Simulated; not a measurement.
Level of theory: DFT PBE, scalar-relativistic, plane waves, PAW. Settings: cutoff 420 eV, Γ-centred meshes no coarser than 0.19 Å⁻¹ for metals and 0.3 Å⁻¹ for insulators (2π included), Gaussian smearing.

All energies are static (0 K, no zero-point motion). The comparison covers the computed candidates alone. For metals, differences of a few meV/atom aren't resolved. No run is spin-polarised.

5 distinct structures were compared, and 2 of them are shown here.

Problem. Which of these relaxed structures of Ge₂Mo is the lowest in energy?
A. Space group Pnma (No. 62), orthorhombic, a = 6.401 Å, b = 3.477 Å, c = 8.638 Å. Ge on Wyckoff site c (4 atoms of the primitive cell) has 2 Ge at 2.56 Å, 4 Mo at 2.59–2.71 Å and 2 Ge at 2.72 Å (next Ge at 3.11 Å); around Ge on Wyckoff site c (4 atoms of the primitive cell) lie 4 Mo at 2.67–2.71 Å, 2 Ge at 2.72 Å, 1 Mo at 2.89 Å and 3 Ge at 2.98–3.11 Å (next Ge at 3.48 Å); Mo is coordinated by 8 Ge at 2.59–2.71 Å and 1 Ge at 2.89 Å.
B. Space group I4_1/amd (No. 141), tetragonal, a = 5.001 Å, c = 9.086 Å. Ge has 3 Mo at 2.52–2.62 Å and 2 Ge at 2.95 Å (next Ge at 3.38 Å); around Mo lie 6 Ge at 2.52–2.62 Å.

Solution. A. The Pnma (No. 62) one; the other lies 483 meV/atom higher.

Run times: 8 of the runs behind this (PBE cell relaxation) took 2.9 s to 7.1 min of wall time each (median 74 s), on 1 to 4 threads of various Arm Neoverse and Intel Xeon processors (where recorded). Some hosts were shared, so the times are rough. The program was a development build.
